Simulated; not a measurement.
# Settings and field gradients in CuS

Cell: an entry of the Crystallography Open Database (COD), taken as it stands.

Space group Cmcm (No. 63); a = 3.7630, b = 6.5680, c = 16.2250 Å.

| site | Wyckoff | site symmetry | x | y | z |
| --- | --- | --- | --- | --- | --- |
| Cu1 | 4c | m2m | 0.5000 | 0.8623 | 0.2500 |
| Cu3 | 8f | m.. | 0.5000 | 0.8372 | 0.6070 |
| S7 | 4c | m2m | 0.5000 | 0.8068 | 0.7500 |
| S9 | 8f | m.. | 0.5000 | 0.5008 | 0.5627 |

One atom of each set is listed; the run and its k-mesh use a cell of 12 atoms with edges of 3.78, 3.78, 16.23 Å.

Reference run. Computed with an electronic-structure code: DFT, PBE, plane waves and PAW, scalar-relativistic, collinear spin, 420 eV cutoff, Γ-centred 14×14×3 k-points, Fermi–Dirac smearing 0.05 eV. Start moments as typed (μB): 1 on each Cu, none on the rest.

It gives V_zz (10²¹ V/m²) S9 18.48 (η 0.02), Cu1 4.54 (η 0.04), among others. Each of these runs changes the input as listed (caps on SCF iterations aside):

A. hamiltonian.hubbard: not typed → {sites: [{species: Cu, l: d, u_eff: 3.0}], double_counting: fll}; scf.mixing.preconditioner: not typed → local_kerker
B. hamiltonian.dispersion: not typed → d3bj; scf.n_extra_bands: not typed → 4
C. kpoints.mp_grid.grid: [14, 14, 3] → [9, 9, 2]

(1) Which of these changes matter for the gradients?

Answers

(1) 

```json
{"run": "A", "S9 V_zz (η)": "18.70 (0.02)", "Cu1 V_zz (η)": "5.56 (0.00)", "largest change of a gradient tensor, all atoms": "1.02", "note": "converged"}
{"run": "B", "S9 V_zz (η)": "18.48 (0.02)", "Cu1 V_zz (η)": "4.54 (0.04)", "largest change of a gradient tensor, all atoms": "0.00", "note": "converged"}
{"run": "C", "S9 V_zz (η)": "18.46 (0.02)", "Cu1 V_zz (η)": "4.55 (0.03)", "largest change of a gradient tensor, all atoms": "0.08", "note": "converged; mesh coarser than the reference's"}
```

Run A moves them most, on Cu1 (V_zz from 4.54 to 5.56); against its own size the tensor moves most on S7 among sites above 0.3 (by 0.67, V_zz from 1.09 to 0.42).

In run A the shift comes from hamiltonian.hubbard: the other keys steer the path to self-consistency or leave the density as it is.

On the reference run: At this cell the principal stresses reach 6 GPa in size with PBE, which can matter for small gradients. The largest force is 1.0 eV/Å, so the atoms aren't at the calculated equilibrium and relaxing them would move these values. The run finds no gap above 0.1 eV (a metal, or nearly one), so the gradients can move by 10 % or more with the k-mesh. The start moments die out, and the run ends without spin.

Cost: 4 timed runs behind this (inputs of 12 atoms) took 41 to 92 s of wall time each, on 4 threads of Intel Xeon Platinum 8375C (Ice Lake). Launch command: `dft run input.yaml --threads 4 --pin off --max-ram 10240MiB --backend cpu --events-out ev --progress --plain --runs-dir out`. The hosts were shared with other jobs. The program was a development build.
